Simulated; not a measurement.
Task: a single point from an input typed as a dict of LuHO2, space group Pmn2_1, with the DFT code, driven from Python. Give the script and its output. Level of theory: PBEsol, PAW, cutoff 510 eV, 5×4×3 k-points, fixed occupations.

```
Lu H O
1.0
     3.35851    0.00000    0.00000
     0.00000    4.72909    0.00000
     0.00000    0.00000    5.30650
Lu H O
2 2 4
Direct
  0.00000 0.72145 0.98413
  0.50000 0.27855 0.48413
  0.50000 0.18768 0.96171
  0.00000 0.81232 0.46171
  0.50000 0.01517 0.85082
  0.00000 0.51551 0.62612
  0.00000 0.98483 0.35082
  0.50000 0.48449 0.12612
```

The script, `luho2.py`:
```python
import warnings

import dft as az
import pandas as pd

warnings.simplefilter("ignore", az.DeckWarning)

inputs = {
    "crystal": {
        "lattice": [[3.35851, 0.0, 0.0], [0.0, 4.729086, 0.0], [0.0, 0.0, 5.306498]],
        "atoms": [
            {"symbol": "Lu", "position": [0.0, 0.721451, 0.984129]},
            {"symbol": "Lu", "position": [0.5, 0.278549, 0.484129]},
            {"symbol": "H", "position": [0.5, 0.187683, 0.961711]},
            {"symbol": "H", "position": [0.0, 0.812317, 0.461711]},
            {"symbol": "O", "position": [0.5, 0.01517, 0.850817]},
            {"symbol": "O", "position": [0.0, 0.515514, 0.626118]},
            {"symbol": "O", "position": [0.0, 0.98483, 0.350817]},
            {"symbol": "O", "position": [0.5, 0.484486, 0.126118]},
        ],
    },
    "kpoints": {"mp_grid": {"kspacing": 0.4}},
    "hamiltonian": {"xc": "pbesol"},
    "scf": {"occupations": {"method": "fixed"}},
    "basis": {"ecutwfc": 510},
    "output": {"forces": True},
}

planned = az.Session.from_dict(inputs).plan(threads=1, pin="off")
done = planned.execute()
report = done.report

n_atoms = len(report["lattice"]["sites"])
print("F =", round(report["free_energy_ev"], 4), "eV for", n_atoms, "atoms")
print("E(sigma -> 0) =", round(report["energy_sigma0_ev"], 4), "eV, TS =", round(report["entropy_ts_ev"], 5), "eV")
print("closed by", report["closed_by"], "after", report["n_iterations"], "iterations")

table = pd.DataFrame(report["forces_ev_ang"], columns=["fx", "fy", "fz"])
table.insert(0, "atom", [site["symbol"] for site in report["lattice"]["sites"]])
print(table.round(4).to_string())

used = report["setup"]
print("cutoffs (eV):", used["ecut_ev"], used["ecutrho_ev"], " FFT grid:", used["fft_dense"])
print("cell volume {:.3f} A^3, {} symmetry operations".format(used["cell_volume_ang3"], used["n_sym_ops"]))
```

Output of `python luho2.py`:
```text
F = -31508.7484 eV for 8 atoms
E(sigma -> 0) = -31508.7484 eV, TS = 0.0 eV
closed by deck_thresholds after 9 iterations
  atom   fx      fy      fz
0   Lu -0.0  0.0517  0.0140
1   Lu -0.0 -0.0517  0.0140
2    H  0.0  0.3581  0.2728
3    H  0.0 -0.3581  0.2728
4    O  0.0 -0.2482 -0.2296
5    O  0.0  0.1645 -0.0571
6    O -0.0  0.2482 -0.2296
7    O  0.0 -0.1645 -0.0571
cutoffs (eV): 510.0 2040.0  FFT grid: [25, 36, 40]
cell volume 84.281 A^3, 4 symmetry operations
```

What to keep in mind:
- Total energies depend on the potentials; only differences at equal settings carry meaning. A total without «per atom» is that of the cell as typed.
- The structure comes from a database of computed cells and needn't be a stable or known phase.
- Wall time of the script: 6.3 s on 1 thread of Intel(R) Xeon(R) Platinum 8488C (Sapphire Rapids), with other jobs on the host, peak memory 0.48 GiB.

(Lines on the test bed's own set-up are left out of the output.)
